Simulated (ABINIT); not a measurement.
# YSb (Fm-3m) in ABINIT: further runs

One crystal, YSb, is run at these levels: PBEsol; tasks: single point.

Everything below comes from runs of ABINIT 10.8.3 (patched build). Logs are shortened: lines on timing, memory, paths and dates and some standing lists are left out, and cuts for length are marked. The log counts tension as positive stress, the text compression.

## 1. The crystal as given

The structure is cubic, space group Fm-3m (No. 225). The conventional cell has a = 6.190 Å, b = 6.190 Å, c = 6.190 Å, α = 90.00°, β = 90.00°, γ = 90.00°. Sb (site symmetry m-3m) is surrounded by 6 Y at 3.10 Å. Y (site symmetry m-3m) is surrounded by 6 Sb at 3.10 Å.

## 2. Single point, PBEsol

The input, run.abi:

```
pp_dirpath "./"
pseudos "Sb.upf, Y.upf"

acell 8.2713141937 8.2713141937 8.2713141937
rprim
     0.0000000000     0.7071067812     0.7071067812
     0.7071067812     0.0000000000     0.7071067812
     0.7071067812     0.7071067812     0.0000000000
ntypat 2
znucl 51 39
natom 2
typat 1 2
xred
     0.0000000000     0.0000000000     0.0000000000
     0.5000000000     0.5000000000     0.5000000000

ecut 36.0

kptopt 1
ngkpt 6 6 6
nshiftk 1
shiftk 0.0 0.0 0.0

ixc -116133

nband 17
occopt 3
tsmear 0.05 eV

nstep 100
tolvrs 1.0e-10

iomode 3
prtwf 0
prteig 0
prtebands 0
enunit 2
prtden 1
prtvha 1
prtvclmb 1
prtpot 1
prtelf 1
```

Potentials or basis: PseudoDojo NC SR PBEsol v0.4.1 standard.

The run is started by

```bash
$ abinit run.abi > log 2>&1
```

run.abo:

```text
.Version 10.8.3 of ABINIT
 Symmetries : space group Fm -3 m (#225); Bravais cF (face-center cubic)
================================================================================
 Values of the parameters that define the memory need of the present run
     intxc =       0    ionmov =       0      iscf =       7    lmnmax =       6
     lnmax =       6     mgfft =      48  mpssoang =       3    mqgrid =    3001
     natom =       2  nloc_mem =       1    nspden =       1   nspinor =       1
    nsppol =       1      nsym =      48    n1xccc =    2501    ntypat =       2
    occopt =       3   xclevel =       2
       mpw =        4152          nfft =      110592          nkpt =          16
================================================================================
================================================================================

--------------------------------------------------------------------------------
------------- Echo of variables that govern the present computation ------------
--------------------------------------------------------------------------------
 -outvars: echo values of preprocessed input variables --------
            acell      8.2713141937E+00  8.2713141937E+00  8.2713141937E+00 Bohr
              amu      1.21753000E+02  8.89058500E+01
             ecut      3.60000000E+01 Hartree
           enunit           2
              ixc     -116133
         kptrlatt        6    0    0      0    6    0      0    0    6
          kptrlen      4.96278852E+01
            natom           2
            nband          17
            ngfft          48      48      48
             nkpt          16
            nstep         100
             nsym          48
           ntypat           2
           occopt           3
        prtebands           0
           prteig           0
           prtelf           1
           prtpot           1
         prtvclmb           1
           prtvha           1
            prtwf           0
            rprim      0.0000000000E+00  7.0710678120E-01  7.0710678120E-01
                       7.0710678120E-01  0.0000000000E+00  7.0710678120E-01
                       7.0710678120E-01  7.0710678120E-01  0.0000000000E+00
          spgroup         225
           tolvrs      1.00000000E-10
           tsmear      1.83746611E-03 Hartree
            typat      1  2
           xangst      0.0000000000E+00  0.0000000000E+00  0.0000000000E+00
                       3.0949999979E+00  3.0949999979E+00  3.0949999979E+00
            xcart      0.0000000000E+00  0.0000000000E+00  0.0000000000E+00
                       5.8487023558E+00  5.8487023558E+00  5.8487023558E+00
             xred      0.0000000000E+00  0.0000000000E+00  0.0000000000E+00
                       5.0000000000E-01  5.0000000000E-01  5.0000000000E-01
            znucl       51.00000   39.00000

================================================================================

 chkinp: Checking input parameters for consistency.

================================================================================
== DATASET  1 ==================================================================

--- !DatasetInfo
iteration_state: {dtset: 1, }
dimensions: {natom: 2, nkpt: 16, mband: 17, nsppol: 1, nspinor: 1, nspden: 1, mpw: 4152, }
cutoff_energies: {ecut:  36.0, pawecutdg:  -1.0, }
electrons: {nelect:   2.60000000E+01, charge:   0.00000000E+00, occopt:   3.00000000E+00, tsmear:   1.83746611E-03, }
meta: {optdriver: 0, ionmov: 0, optcell: 0, iscf: 7, paral_kgb: 0, }
...

 Real(R)+Recip(G) space primitive vectors, cartesian coordinates (Bohr,Bohr^-1):
 R(1)=  0.0000000  5.8487024  5.8487024  G(1)= -0.0854890  0.0854890  0.0854890
 R(2)=  5.8487024  0.0000000  5.8487024  G(2)=  0.0854890 -0.0854890  0.0854890
 R(3)=  5.8487024  5.8487024  0.0000000  G(3)=  0.0854890  0.0854890 -0.0854890
 Unit cell volume ucvol=  4.0013686E+02 bohr^3
 Angles (23,13,12)=  6.00000000E+01  6.00000000E+01  6.00000000E+01 degrees

 getcut: wavevector=  0.0000  0.0000  0.0000  ngfft=  48  48  48
         ecut(hartree)=     36.000   => boxcut(ratio)=   2.14857

--- Pseudopotential description ------------------------------------------------
- pspini: atom type   1  psp file is ./Sb.upf
12 -116133 2 -1 1434                          pspcod,pspxc,lmax,lloc,mmax
     nproj     2     2     2

- pspini: atom type   2  psp file is ./Y.upf
12 -116133 2 -1 1746                          pspcod,pspxc,lmax,lloc,mmax
     nproj     2     2     2

   1.16751221E+03                                ecore*ucvol(ha*bohr**3)
--------------------------------------------------------------------------------

================================================================================

--- !BeginCycle
iteration_state: {dtset: 1, }
solver: {iscf: 7, nstep: 100, nline: 4, wfoptalg: 0, }
tolerances: {tolvrs: 1.00E-10, }
...

     iter   Etot(hartree)      deltaE(h)  residm     vres2
 ETOT  1  -131.02340434586    -1.310E+02 1.084E+00 1.401E+01
 ETOT  2  -131.64836169799    -6.250E-01 2.560E-02 3.807E+01
 ETOT  3  -131.65149527489    -3.134E-03 5.351E-03 9.237E+00
 ETOT  4  -131.65243778847    -9.425E-04 3.315E-03 9.597E-03
 ETOT  5  -131.65244132947    -3.541E-06 2.383E-03 5.255E-03
 ETOT  6  -131.65244177788    -4.484E-07 1.374E-03 1.884E-04
 ETOT  7  -131.65244179957    -2.169E-08 1.989E-03 8.203E-08
 ETOT  8  -131.65244179976    -1.912E-10 9.318E-04 1.302E-07
 ETOT  9  -131.65244179979    -3.237E-11 1.247E-03 2.797E-11

 At SCF step    9       vres2   =  2.80E-11 < tolvrs=  1.00E-10 =>converged.

 Compute ELF
--------------------------------------------------------------------------------

 Compute kinetic energy density

 Compute gradient of the electron density
 Electron Localization Function (ELF) [min:0;max:1]
)     Maximum=    8.9337E-01  at reduced coord.    0.3958    0.6042    0.6042
)     Minimum=    4.2974E-07  at reduced coord.    0.5000    0.5000    0.5000
   Integrated=    1.3973E+02

--------------------------------------------------------------------------------
 End of ELF section

 Cartesian components of stress tensor (hartree/bohr^3)
  sigma(1 1)=  9.77352978E-05  sigma(3 2)=  0.00000000E+00
  sigma(2 2)=  9.77352978E-05  sigma(3 1)=  0.00000000E+00
  sigma(3 3)=  9.77352978E-05  sigma(2 1)=  0.00000000E+00

--- !ResultsGS
iteration_state: {dtset: 1, }
comment   : Summary of ground state results
lattice_vectors:
- [  0.0000000,   5.8487024,   5.8487024, ]
- [  5.8487024,   0.0000000,   5.8487024, ]
- [  5.8487024,   5.8487024,   0.0000000, ]
lattice_lengths: [   8.27131,    8.27131,    8.27131, ]
lattice_angles: [ 60.000,  60.000,  60.000, ] # degrees, (23, 13, 12)
lattice_volume:   4.0013686E+02
convergence: {deltae: -3.237E-11, res2:  2.797E-11, residm:  1.247E-03, diffor: null, }
etotal    :  -1.31652442E+02
entropy   :   0.00000000E+00
fermie    :   2.56865103E-01
cartesian_stress_tensor: # hartree/bohr^3
- [  9.77352978E-05,   0.00000000E+00,   0.00000000E+00, ]
- [  0.00000000E+00,   9.77352978E-05,   0.00000000E+00, ]
- [  0.00000000E+00,   0.00000000E+00,   9.77352978E-05, ]
pressure_GPa:  -2.8755E+00
xred      :
- [  0.0000E+00,   0.0000E+00,   0.0000E+00, Sb]
- [  5.0000E-01,   5.0000E-01,   5.0000E-01,  Y]
cartesian_forces: # hartree/bohr
- [ -0.00000000E+00,  -0.00000000E+00,  -0.00000000E+00, ]
- [ -0.00000000E+00,  -0.00000000E+00,  -0.00000000E+00, ]
force_length_stats: {min:   0.00000000E+00, max:   0.00000000E+00, mean:   0.00000000E+00, }
...

 Integrated electronic density in atomic spheres:
 ------------------------------------------------
 Atom  Sphere_radius  Integrated_density
    1        2.00000         11.25776490
    2        2.00000          7.45705690
================================================================================

 ----iterations are completed or convergence reached----

 Mean square residual over all n,k,spin=   10.940E-06; max=  12.475E-04
 reduced coordinates (array xred) for    2 atoms
       0.000000000000      0.000000000000      0.000000000000
       0.500000000000      0.500000000000      0.500000000000
 rms dE/dt=  0.0000E+00; max dE/dt=  0.0000E+00; dE/dt below (all hartree)
    1       0.000000000000      0.000000000000      0.000000000000
    2       0.000000000000      0.000000000000      0.000000000000

 cartesian coordinates (angstrom) at end:
    1      0.00000000000000     0.00000000000000     0.00000000000000
    2      3.09499999794494     3.09499999794494     3.09499999794494

 cartesian forces (hartree/bohr) at end:
    1     -0.00000000000000    -0.00000000000000    -0.00000000000000
    2     -0.00000000000000    -0.00000000000000    -0.00000000000000
 frms,max,avg= 0.0000000E+00 0.0000000E+00   0.000E+00  0.000E+00  0.000E+00 h/b

 cartesian forces (eV/Angstrom) at end:
    1     -0.00000000000000    -0.00000000000000    -0.00000000000000
    2     -0.00000000000000    -0.00000000000000    -0.00000000000000
 frms,max,avg= 0.0000000E+00 0.0000000E+00   0.000E+00  0.000E+00  0.000E+00 e/A
 length scales=  8.271314193700  8.271314193700  8.271314193700 bohr
              =  4.376990972555  4.376990972555  4.376990972555 angstroms
 Fermi (or HOMO) energy (hartree) =   0.25687   Average Vxc (hartree)=  -0.37493
 Eigenvalues (hartree) for nkpt=  16  k points:
 kpt#   1, nband= 17, wtk=  0.00463, kpt=  0.0000  0.0000  0.0000 (reduced coord)
  -1.30936   -0.76574   -0.76574   -0.76452   -0.76452   -0.76452   -0.57366   -0.57366
  -0.57366   -0.09924    0.29063    0.29063    0.29063    0.30308    0.30308    0.30324
   0.32582
      occupation numbers for kpt#   1
   2.00000    2.00000    2.00000    2.00000    2.00000    2.00000    2.00000    2.00000
   2.00000    2.00000    0.00000    0.00000    0.00000    0.00000    0.00000    0.00000
   0.00000
 prteigrs : prtvol=0 or 1, do not print more k-points.

 Fermi (or HOMO) energy (eV) =   6.98966   Average Vxc (eV)= -10.20236
 Eigenvalues (   eV  ) for nkpt=  16  k points:
 kpt#   1, nband= 17, wtk=  0.00463, kpt=  0.0000  0.0000  0.0000 (reduced coord)
 -35.62962  -20.83680  -20.83680  -20.80367  -20.80367  -20.80367  -15.61006  -15.61006
 -15.61006   -2.70039    7.90851    7.90851    7.90854    8.24729    8.24729    8.25148
   8.86603
 prteigrs : prtvol=0 or 1, do not print more k-points.

--- !EnergyTerms
iteration_state     : {dtset: 1, }
comment             : Components of total free energy in Hartree
kinetic             :  6.45531225271391E+01
hartree             :  2.91397328167004E+01
xc                  : -3.04391478359367E+01
Ewald energy        : -8.31797384813448E+01
psp_core            :  2.91778221901614E+00
local_psp           : -9.98033171868706E+01
non_local_psp       : -1.48406912395421E+01
internal            : -1.31652257180838E+02
'-kT*entropy'       : -1.84618950387684E-04
total_energy        : -1.31652441799789E+02
total_energy_eV     : -3.58244544404059E+03
band_energy         : -1.27013233451369E+01
...

 Cartesian components of stress tensor (hartree/bohr^3)
  sigma(1 1)=  9.77352978E-05  sigma(3 2)=  0.00000000E+00
  sigma(2 2)=  9.77352978E-05  sigma(3 1)=  0.00000000E+00
  sigma(3 3)=  9.77352978E-05  sigma(2 1)=  0.00000000E+00

-Cartesian components of stress tensor (GPa)         [Pressure= -2.8755E+00 GPa]
- sigma(1 1)=  2.87547174E+00  sigma(3 2)=  0.00000000E+00
- sigma(2 2)=  2.87547174E+00  sigma(3 1)=  0.00000000E+00
- sigma(3 3)=  2.87547174E+00  sigma(2 1)=  0.00000000E+00

== END DATASET(S) ==============================================================
================================================================================

 -outvars: echo values of variables after computation  --------
            acell      8.2713141937E+00  8.2713141937E+00  8.2713141937E+00 Bohr
           etotal     -1.3165244180E+02
            fcart     -0.0000000000E+00 -0.0000000000E+00 -0.0000000000E+00
                      -0.0000000000E+00 -0.0000000000E+00 -0.0000000000E+00
            rprim      0.0000000000E+00  7.0710678120E-01  7.0710678120E-01
                       7.0710678120E-01  0.0000000000E+00  7.0710678120E-01
                       7.0710678120E-01  7.0710678120E-01  0.0000000000E+00
           strten      9.7735297815E-05  9.7735297815E-05  9.7735297815E-05
                       0.0000000000E+00  0.0000000000E+00  0.0000000000E+00
           xangst      0.0000000000E+00  0.0000000000E+00  0.0000000000E+00
                       3.0949999979E+00  3.0949999979E+00  3.0949999979E+00
             xred      0.0000000000E+00  0.0000000000E+00  0.0000000000E+00
                       5.0000000000E-01  5.0000000000E-01  5.0000000000E-01
 Calculation completed.
```

It took 30 s on 1 thread of Arm Neoverse V2, shared host; peak memory 0.1 GiB.

What came out:

| Quantity | Value |
| --- | --- |
| Free energy | -3582.4454 eV |
| Pressure | -2.9 GPa |
| Band gap on the k mesh | none (metal or under the smearing width) |
| Valence electrons inside the program's atomic spheres | Sb 11.26; Y 7.46 |

The run has no spin-orbit coupling, so splittings on Sb are missing.

## 3. Single point, PBEsol

The input, run.abi:

```
pp_dirpath "./"
pseudos "Sb.GGA_PBE-JTH_sp.xml, Y.GGA_PBE-JTH.xml"

acell 3*1.0 Angstrom
rprim
     0.0000000000     3.0950000000     3.0950000000
     3.0950000000     0.0000000000     3.0950000000
     3.0950000000     3.0950000000     0.0000000000
ntypat 2
znucl 51 39
natom 2
typat 1 2
xred
     0.0000000000     0.0000000000     0.0000000000
     0.5000000000     0.5000000000     0.5000000000

ecut 12.0
pawecutdg 24.0
pawxcdev 0

kptopt 1
ngkpt 6 6 6
nshiftk 1
shiftk 0.0 0.0 0.0

ixc -116133

nband 12
occopt 3
tsmear 0.05 eV

nstep 100
tolvrs 1.0e-9

iomode 3
prtwf 0
prtden 0
prteig 0
prtebands 0
enunit 1
```

Potentials or basis: JTH PAW PBE v2.0 sp.

The run is started by

```bash
$ abinit run.abi > log 2>&1
```

run.abo:

```text
.Version 10.8.3 of ABINIT
 Symmetries : space group Fm -3 m (#225); Bravais cF (face-center cubic)
================================================================================
 Values of the parameters that define the memory need of the present run
     intxc =       0    ionmov =       0      iscf =      17    lmnmax =      18
     lnmax =       6     mgfft =      27  mpssoang =       3    mqgrid =    3001
     natom =       2  nloc_mem =       2    nspden =       1   nspinor =       1
    nsppol =       1      nsym =      48    n1xccc =       1    ntypat =       2
    occopt =       3   xclevel =       2
       mpw =         805          nfft =       19683          nkpt =          16
 PAW method is used; the additional fine FFT grid is defined by:
   mgfftf=        40    nfftf =     64000
================================================================================
================================================================================

--------------------------------------------------------------------------------
[... 234 lines left out ...]
- sigma(2 2)=  2.61306805E+00  sigma(3 1)=  0.00000000E+00
- sigma(3 3)=  2.61306805E+00  sigma(2 1)=  0.00000000E+00

== END DATASET(S) ==============================================================
================================================================================

 -outvars: echo values of variables after computation  --------
            acell      1.8897261259E+00  1.8897261259E+00  1.8897261259E+00 Bohr
           etotal     -4.4466791918E+01
            fcart     -0.0000000000E+00 -0.0000000000E+00 -0.0000000000E+00
                      -0.0000000000E+00 -0.0000000000E+00 -0.0000000000E+00
            rprim      0.0000000000E+00  3.0950000000E+00  3.0950000000E+00
                       3.0950000000E+00  0.0000000000E+00  3.0950000000E+00
                       3.0950000000E+00  3.0950000000E+00  0.0000000000E+00
           strten      8.8816377933E-05  8.8816377933E-05  8.8816377933E-05
                       0.0000000000E+00  0.0000000000E+00  0.0000000000E+00
           xangst      0.0000000000E+00  0.0000000000E+00  0.0000000000E+00
                       3.0950000000E+00  3.0950000000E+00  3.0950000000E+00
             xred      0.0000000000E+00  0.0000000000E+00  0.0000000000E+00
                       5.0000000000E-01  5.0000000000E-01  5.0000000000E-01
 Calculation completed.
```

Wall time 15 s (1 thread of Intel Xeon Platinum 8259CL at 2.50GHz (Skylake/Cascade Lake), shared host); peak memory 0.1 GiB.

Results:

| Property | Result |
| --- | --- |
| Free energy | -1210.0030 eV |
| Band gap on the k mesh | none (metal or under the smearing width) |
| Valence electrons inside the program's atomic spheres | Sb 2.43; Y 8.05 |

Caveat: the cutoff is too short for stress, so the log's stress isn't used; the PAW data sets were made with another functional, which shifts forces and pressure a little; this set keeps more shells in the core, which shifts pressures and gaps. The run has no spin-orbit coupling, so splittings on Sb are missing.

## 4. Single point, PBEsol

run.abi: that of step 3 with these lines changed.

```diff
@@ -1,4 +1,6 @@
+# Pseudopotentials
 pp_dirpath "./"
-pseudos "Sb.GGA_PBE-JTH_sp.xml, Y.GGA_PBE-JTH.xml"
+pseudos "Sb.upf, Y.upf"
 
+# Structure
 acell 3*1.0 Angstrom
@@ -16,6 +18,6 @@
 
-ecut 12.0
-pawecutdg 24.0
-pawxcdev 0
+# Plane-wave basis
+ecut 40.0
 
+# k points
 kptopt 1
@@ -25,5 +27,7 @@
 
+# Exchange and correlation
 ixc -116133
 
-nband 12
+# Bands and occupations
+nband 17
 occopt 3
@@ -31,5 +35,7 @@
 
+# SCF cycle
 nstep 100
-tolvrs 1.0e-9
+tolvrs 1.0e-10
 
+# Output
 iomode 3
@@ -40 +46,2 @@
 enunit 1
+prtvol 2
```

Potentials or basis: PseudoDojo NC SR PBEsol v0.4.1 standard.

The run is started by

```bash
$ abinit run.abi > log 2>&1
```

Run time: 30 s. Hardware: 1 thread of Intel Xeon 6975P-C (Granite Rapids), shared host; peak memory 0.1 GiB.

Results (log left out):

```
Free energy                                           : -3582.4625 eV
Pressure                                              : -2.2 GPa
Band gap on the k mesh                                : none (metal or under the smearing width)
Valence electrons inside the program's atomic spheres : Sb 11.26; Y 7.46
```

Levels at points of the mesh, in eV from the Fermi level:
```
           k point  band 10  band 11  band 12  band 13  band 14  band 15  band 16  band 17
(0.00, 0.00, 0.00)    -9.69     0.92     0.92     0.92     1.26     1.26     1.26     1.88
(0.50, 0.00, 0.00)    -8.24    -4.02    -1.60    -1.60     3.07     3.07     3.31     3.50
(0.50, 0.50, 0.00)    -8.54    -2.72    -0.56    -0.56    -0.28     2.70     3.03     3.72
```

The run has no spin-orbit coupling, so splittings on Sb are missing.

## 5. Summary

| potentials or basis | cutoff (eV) | fine-grid cutoff | gap on the mesh (eV) | pressure (GPa) |
| --- | --- | --- | --- | --- |
| PseudoDojo NC SR PBEsol v0.4.1 standard | 980 | - | none | -2.9 |
| JTH PAW PBE v2.0 sp | 327 | 653.073 eV | none | - |
| PseudoDojo NC SR PBEsol v0.4.1 standard | 1088 | - | none | -2.2 |

Alike in all rows: task single point; level PBEsol; no spin polarisation; cell as given; k mesh 6 × 6 × 6; smearing fermi-dirac 0.05 eV.

Caveats: the PAW data sets were made with another functional, which shifts forces and pressure a little (some runs); this set keeps more shells in the core, which shifts pressures and gaps (some runs).

Absolute energies hang on the potentials; compare differences alone.
